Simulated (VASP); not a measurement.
# LiF (Griceite) (Fm-3m) in VASP: further runs

The runs below take LiF (Griceite) through dielectric tensor, optical spectrum, phonon dispersion, elastic constants, with PBE, LDA, PBEsol.

Everything below comes from runs of VASP 6.6.1. Logs are shortened: lines on timing, memory, paths and dates and some standing lists are left out, and cuts for length are marked.

**Experimental background.**

A printed reference work, monograph reports, for a bulk crystal of LiF: high-frequency dielectric constant 1.93.

How close the calculation comes is told below.

## (1) The crystal as given

The structure is cubic, space group Fm-3m (No. 225). Conventional cell: a = 3.997 Å, b = 3.997 Å, c = 3.997 Å, α = 90.00°, β = 90.00°, γ = 90.00°. Li (site symmetry m-3m) is surrounded by 6 F at 2.00 Å. F (site symmetry m-3m) is surrounded by 6 Li at 2.00 Å.

## (2) Dielectric tensor, PBE

The input, INCAR:

```
PREC     = Accurate       # precision mode
ENCUT    = 520            # plane-wave cutoff, eV
EDIFF    = 1E-8           # SCF threshold, eV
ISMEAR   = 0              # smearing method
SIGMA    = 0.03           # smearing width, eV
LREAL    = False          # projectors in reciprocal space
LASPH    = True           # aspherical terms in the spheres
NELM     = 80             # most SCF steps
ALGO     = Normal         # electronic algorithm
ISIF     = 2              # what is computed and relaxed
LWAVE    = False          # write WAVECAR
LCHARG   = False          # write CHGCAR
GGA      = PE             # functional
LEPSILON = True           # dielectric tensor by DFPT
```

The input, KPOINTS:

```
regular mesh
0
Monkhorst-Pack
  20 20 20
```

The input, POSCAR:

```
LiF                                     
1.0
    0.0000000000      1.9984797588      1.9984797588
    1.9984797588      0.0000000000      1.9984797588
    1.9984797588      1.9984797588      0.0000000000
  Li              F             
     1     1
Direct
     0.0000000000000000    0.0000000000000000    0.0000000000000000
     0.5000000000000000    0.5000000000000000    0.5000000000000000
```

Potentials or basis: VASP PAW PBE potentials, release 64 (Li_sv, F).

Command:

```sh
$ cat potpaw_PBE.64/Li_sv/POTCAR potpaw_PBE.64/F/POTCAR > POTCAR
$ mpirun -np 1 vasp_std > vasp.out
```

OUTCAR:

```text
PREC = Accurate
   ENCUT = 520
   EDIFF = 1E-8
   ISMEAR = 0
   LREAL = False
   LASPH = True
   NELM = 80
   ISIF = 2
   GGA = PE
   LEPSILON = True

 ion  position               nearest neighbor table
   1  0.000  0.000  0.000-   2 2.00   2 2.00   2 2.00   2 2.00   2 2.00   2 2.00
   2  0.500  0.500  0.500-   1 2.00   1 2.00   1 2.00   1 2.00   1 2.00   1 2.00

  LATTYP: Found a face centered cubic cell.
 ALAT       =     3.9969595176

  Lattice vectors:

 A1 = (   0.0000000000,   1.9984797588,   1.9984797588)
 A2 = (   1.9984797588,   0.0000000000,   1.9984797588)
 A3 = (   1.9984797588,   1.9984797588,   0.0000000000)

Analysis of symmetry for initial positions (statically):
=====================================================================
 Subroutine PRICEL returns:
 Original cell was already a primitive cell.

 Routine SETGRP: Setting up the symmetry group for a
 face centered cubic supercell.

 Subroutine GETGRP returns: Found 48 space group operations
 (whereof 48 operations were pure point group operations)
 out of a pool of 48 trial point group operations.

The static configuration has the point symmetry O_h .

Analysis of symmetry for dynamics (positions and initial velocities):
=====================================================================
 Subroutine PRICEL returns:
 Original cell was already a primitive cell.

 Routine SETGRP: Setting up the symmetry group for a
 face centered cubic supercell.

 Subroutine GETGRP returns: Found 48 space group operations
 (whereof 48 operations were pure point group operations)
 out of a pool of 48 trial point group operations.

The dynamic configuration has the point symmetry O_h .

 Subroutine INISYM returns: Found 48 space group operations
 (whereof 48 operations are pure point group operations),
 and found     1 'primitive' translations

----------------------------------------------------------------------------------------

                                     Primitive cell

  volume of cell :      15.9635

  direct lattice vectors                    reciprocal lattice vectors
     0.000000000  1.998479759  1.998479759    -0.250190175  0.250190175  0.250190175
     1.998479759  0.000000000  1.998479759     0.250190175 -0.250190175  0.250190175
     1.998479759  1.998479759  0.000000000     0.250190175  0.250190175 -0.250190175

  length of vectors
     2.826277179  2.826277179  2.826277179     0.433342094  0.433342094  0.433342094

  position of ions in fractional coordinates (direct lattice)
     0.000000000  0.000000000  0.000000000
     0.500000000  0.500000000  0.500000000

  ion indices of the primitive-cell ions
   primitive index   ion index
                 1           1
                 2           2

----------------------------------------------------------------------------------------

 KPOINTS: regular mesh

Automatic generation of k-mesh.
 Grid dimensions read from file:
 generate k-points for:   20   20   20

 Generating k-lattice:

  Cartesian coordinates                     Fractional coordinates (reciprocal lattice)
    -0.012509509  0.012509509  0.012509509     0.050000000  0.000000000  0.000000000
     0.012509509 -0.012509509  0.012509509     0.000000000  0.050000000  0.000000000
     0.012509509  0.012509509 -0.012509509     0.000000000  0.000000000  0.050000000

  Length of vectors
     0.021667105  0.021667105  0.021667105

  Shift w.r.t. Gamma in fractional coordinates (k-lattice)
     0.500000000  0.500000000  0.500000000

 Subroutine IBZKPT returns following result:
 ===========================================

 Found    770 irreducible k-points:

 Following reciprocal coordinates:
            Coordinates               Weight
  0.025000  0.025000  0.025000      8.000000
  0.075000  0.025000  0.025000     24.000000
[... 75 lines left out ...]
  volume of cell :       15.96
 maximum number of plane-waves:       444
 NGX is ok and might be reduce to    24
   NGX = 11   NGY = 11   NGZ = 11

--------------------------------------- Ionic step        1  -------------------------------------------

 number of electron      10.0000000 magnetization

 number of electron       9.9999996 magnetization

 E-fermi :  -0.6535     XC(G=0): -10.0961

 val. band max:       -0.8765427714   @ k =   0.1250   0.0750   0.0750
 cond. band min:       8.4462404330   @ k =   0.0250   0.0250   0.0250
 fundamental gap:      9.3227832044
 Fermi energy:        -0.6535112079

 k-point     1 :       0.0250    0.0250    0.0250
  band No.  band energies     occupation
      1     -41.7449      2.00000
      2     -20.9118      2.00000
      3      -0.8956      2.00000
      4      -0.8777      2.00000
      5      -0.8777      2.00000
      6       8.4462      0.00000
      7      22.8613      0.00000
      8      23.1789      0.00000
      9      23.1789      0.00000
[... 265 lines left out ...]
 k-point    24 :       0.2250    0.0750    0.0250
  band No.  band energies     occupation
      1     -41.7227      2.00000
      2     -20.7616      2.00000
      3      -1.8358      2.00000
      4      -1.0656      2.00000
      5      -0.9515      2.00000
      6       9.4282      0.00000
      7      18.2292      0.00000
      8      20.4199      0.00000
      9      20.6484      0.00000

 [... further k-points ...]

  FORCE on cell =-STRESS in cart. coord.  units (eV):
  Direction    XX          YY          ZZ          XY          YZ          ZX
  --------------------------------------------------------------------------------------
  -------------------------------------------------------------------------------------
  Total        0.3507614      0.3507614      0.3507614      0.0000000      0.0000000      0.0000000
  in kB       35.2040866     35.2040866     35.2040866      0.0000000      0.0000000      0.0000000
  external PRESSURE =      35.2040866 kB  Pullay stress =       0.0000000 kB

 VOLUME and BASIS-vectors are now :
 -----------------------------------------------------------------------------
  energy-cutoff  :      520.00
  volume of cell :       15.96
      direct lattice vectors                 reciprocal lattice vectors
     0.000000000  1.998479759  1.998479759    -0.250190175  0.250190175  0.250190175
     1.998479759  0.000000000  1.998479759     0.250190175 -0.250190175  0.250190175
     1.998479759  1.998479759  0.000000000     0.250190175  0.250190175 -0.250190175

 POSITION                                       TOTAL-FORCE (eV/Angst)
 -----------------------------------------------------------------------------------
      0.00000      0.00000      0.00000         0.000000     -0.000000      0.000000
      1.99848      1.99848      1.99848        -0.000000      0.000000     -0.000000
 -----------------------------------------------------------------------------------
    total drift:                               -0.000000     -0.000000      0.000000

  FREE ENERGIE OF THE ION-ELECTRON SYSTEM (eV)
  ---------------------------------------------------
  free  energy   TOTEN  =        -9.6303392092 eV

  energy  without entropy=       -9.6303392092  energy(sigma->0) =       -9.63033921

 HEAD OF MICROSCOPIC STATIC DIELECTRIC TENSOR (INDEPENDENT PARTICLE, excluding Hartree and local field effects)
 ------------------------------------------------------
           2.083742     0.000000    -0.000000
          -0.000000     2.083742     0.000000
          -0.000000    -0.000000     2.083742
 ------------------------------------------------------

 Free energy of the ion-electron system (eV)
  ---------------------------------------------------
  ---------------------------------------------------
  free energy    TOTEN  =        -0.05175133 eV

  energy without entropy =       -0.05175133

------------------------ aborting loop because EDIFF is reached ----------------------------------------

--------------------------------------- Ionic step        2  -------------------------------------------

------------------------ aborting loop because EDIFF is reached ----------------------------------------

--------------------------------------- Ionic step        3  -------------------------------------------

 Free energy of the ion-electron system (eV)
  ---------------------------------------------------
  ---------------------------------------------------
  free energy    TOTEN  =        -0.05175133 eV

  energy without entropy =       -0.05175133

------------------------ aborting loop because EDIFF is reached ----------------------------------------

 PIEZOELECTRIC TENSOR FIELD DIRECTION 3  (e Angst)
 -----------------------------------------------------------------------------
    -0.00015  0.00000  0.00000           ( -0.00000  0.00000  0.00000)
     0.00000 -0.00015  0.00000           (  0.00000 -0.00000  0.00000)
     0.00000 -0.00000 -0.00005           (  0.00000  0.00000 -0.00001)

 PIEZOELECTRIC TENSOR FIELD DIRECTION 3  (C/m^2)
 -----------------------------------------------------------------------------
    -0.00015  0.00000  0.00000
     0.00000 -0.00015  0.00000
     0.00000 -0.00000 -0.00005

 MACROSCOPIC STATIC DIELECTRIC TENSOR (including local field effects in DFT)
 ------------------------------------------------------
           2.063963     0.000000    -0.000000
          -0.000000     2.063963     0.000000
           0.000000    -0.000000     2.063963
 ------------------------------------------------------

 PIEZOELECTRIC TENSOR (including local field effects)  for field in x, y, z        (e  Angst)
          XX          YY          ZZ          XY          YZ          ZX
  --------------------------------------------------------------------------------
  x     0.00000     0.00000     0.00000     0.00000     0.00000     0.00000
  y     0.00000     0.00000     0.00000     0.00000     0.00000     0.00000
  z     0.00000     0.00000     0.00000     0.00000     0.00000     0.00000

 PIEZOELECTRIC TENSOR (including local field effects)  for field in x, y, z        (C/m^2)
          XX          YY          ZZ          XY          YZ          ZX
  --------------------------------------------------------------------------------
  x     0.00000     0.00000     0.00000     0.00000     0.00000     0.00000
  y     0.00000     0.00000     0.00000     0.00000     0.00000     0.00000
  z     0.00000     0.00000     0.00000     0.00000     0.00000     0.00000

 BORN EFFECTIVE CHARGES (including local field effects) (in |e|, cummulative output)
 ---------------------------------------------------------------------------------
 ion    1
    1     1.04749     0.00000     0.00000
    2     0.00000     1.04749     0.00000
    3     0.00000     0.00000     1.04749
 ion    2
    1    -1.04749     0.00000     0.00000
    2     0.00000    -1.04749     0.00000
    3     0.00000     0.00000    -1.04749
```

Wall time 20 min (1 thread of Intel Xeon Platinum 8488C (Sapphire Rapids), shared host); peak memory 0.78 GiB.

Results:

* Electronic dielectric tensor (diagonal): 2.06
* Born charges (mean of the diagonal): Li +1.05; F -1.05 e

Electronic dielectric tensor:
```
2.06 0.00 0.00
0.00 2.06 0.00
0.00 0.00 2.06
```

Born effective charge tensors (e):
atom 1, Li
```
1.05 0.00 0.00
0.00 1.05 0.00
0.00 0.00 1.05
```
atom 2, F
```
-1.05  0.00  0.00
 0.00 -1.05  0.00
 0.00  0.00 -1.05
```

Caveat: the cutoff is under 1.25 times the usual one of these potentials, so pressure, stress and relaxed cells hold a basis-set (Pulay) error.

## (3) Optical spectrum, PBE

Changes to INCAR since step 2:

```diff
@@ -2,3 +2,3 @@
 ENCUT    = 520            # plane-wave cutoff, eV
-EDIFF    = 1E-8           # SCF threshold, eV
+EDIFF    = 1E-6           # SCF threshold, eV
 ISMEAR   = 0              # smearing method
@@ -13,2 +13,5 @@
 GGA      = PE             # functional
-LEPSILON = True           # dielectric tensor by DFPT
+LOPTICS  = True           # frequency-dependent dielectric function
+NBANDS   = 29             # bands
+NEDOS    = 1000           # points of the DOS
+CSHIFT   = 0.1
```

The input, KPOINTS:

```
regular mesh
0
Gamma
  12 12 12
```

POSCAR is that of step 2.

Potentials or basis: VASP PAW PBE potentials, release 64 (Li_sv, F).

Command:

```sh
$ cat potpaw_PBE.64/Li_sv/POTCAR potpaw_PBE.64/F/POTCAR > POTCAR
$ mpirun -np 1 vasp_std > vasp.out
```

OUTCAR:

```text
PREC = Accurate
   ENCUT = 520
   EDIFF = 1E-6
   ISMEAR = 0
   LREAL = False
   LASPH = True
   NELM = 80
   ISIF = 2
   GGA = PE

 ion  position               nearest neighbor table
   1  0.000  0.000  0.000-   2 2.00   2 2.00   2 2.00   2 2.00   2 2.00   2 2.00
   2  0.500  0.500  0.500-   1 2.00   1 2.00   1 2.00   1 2.00   1 2.00   1 2.00
[... 827 lines left out ...]
     4.31304     2.16098     2.16098     2.16098     0.00000     0.00000     0.00000
     5.75072     2.25334     2.25334     2.25334     0.00000     0.00000     0.00000
     7.18840     2.41386     2.41386     2.41386     0.00000     0.00000     0.00000
[... 92 lines left out ...]
   140.89270     0.96319     0.96319     0.96319    -0.00000    -0.00000    -0.00000
   142.33038     0.96411     0.96411     0.96411    -0.00000    -0.00000    -0.00000

  frequency dependent IMAGINARY DIELECTRIC FUNCTION (independent particle, no local field effects) current-current
     E(ev)      X         Y         Z        XY        YZ        ZX
  --------------------------------------------------------------------------------------------------------------
     0.00000     0.00000     0.00000     0.00000    -0.00000    -0.00000     0.00000
     1.43768    -0.00000    -0.00000    -0.00000     0.00000    -0.00000     0.00000
     2.87536    -0.00000    -0.00000    -0.00000     0.00000    -0.00000     0.00000
     4.31304    -0.00000    -0.00000    -0.00000     0.00000    -0.00000     0.00000
     5.75072    -0.00000    -0.00000    -0.00000     0.00000    -0.00000     0.00000
     7.18840    -0.00000    -0.00000    -0.00000     0.00000    -0.00000     0.00000
[... 92 lines left out ...]
   140.89270    -0.00000    -0.00000    -0.00000     0.00000    -0.00000     0.00000
   142.33038    -0.00000    -0.00000    -0.00000     0.00000    -0.00000     0.00000

  frequency dependent      REAL DIELECTRIC FUNCTION (independent particle, no local field effects) current-current
     E(ev)        X           Y           Z          XY          YZ          ZX
  --------------------------------------------------------------------------------------------------------------
     0.00000     2.06742     2.06742     2.06742    -0.00000     0.00000    -0.00000
     1.43768     2.07668     2.07668     2.07668    -0.00000     0.00000    -0.00000
     2.87536     2.10619     2.10619     2.10619    -0.00000     0.00000    -0.00000
     4.31304     2.16104     2.16104     2.16104    -0.00000     0.00000    -0.00000
     5.75072     2.25339     2.25339     2.25339    -0.00000     0.00000    -0.00000
     7.18840     2.41390     2.41390     2.41390    -0.00000     0.00000    -0.00000
[... 92 lines left out ...]
   140.89270     0.96318     0.96318     0.96318    -0.00000    -0.00000     0.00000
   142.33038     0.96410     0.96410     0.96410    -0.00000    -0.00000     0.00000
```

It took 20 s on 1 thread of Intel Xeon Platinum 8488C (Sapphire Rapids), shared host; peak memory 0.16 GiB.

Results:

| Item | Value |
| --- | --- |
| Free energy | -9.6303 eV |
| Band gap on the k mesh | 9.30 eV, direct |

Dielectric function (mean over the directions given):
| energy (eV) | real part | imaginary part |
| --- | --- | --- |
| 0.29 | 2.07 | 0.00 |
| 1.29 | 2.07 | 0.00 |
| 2.30 | 2.09 | 0.00 |
| 3.31 | 2.12 | 0.00 |
| 4.31 | 2.16 | 0.00 |
| 5.46 | 2.23 | 0.00 |
| 6.47 | 2.32 | 0.00 |
| 7.48 | 2.46 | 0.00 |
| 8.48 | 2.70 | 0.00 |
| 9.49 | 3.27 | 0.50 |
| 10.64 | 3.64 | 2.31 |
| 11.65 | 1.79 | 3.50 |
| 12.65 | 1.23 | 2.23 |
| 13.66 | 1.36 | 1.95 |
| 14.66 | 1.11 | 0.50 |
| 15.81 | 1.99 | 0.16 |
| 16.82 | 2.42 | 1.14 |
| 17.83 | 0.86 | 1.32 |
| 18.83 | 2.43 | 1.42 |
| 19.98 | 0.96 | 2.80 |

Caveat: the cutoff is under 1.25 times the usual one of these potentials, so pressure, stress and relaxed cells hold a basis-set (Pulay) error; spectra need much finer meshes, so this one isn't converged; independent-particle spectra lack excitons. PBE gaps usually lie below the measured ones, often by a third to a half.

(Continued in part 2 of 2.)
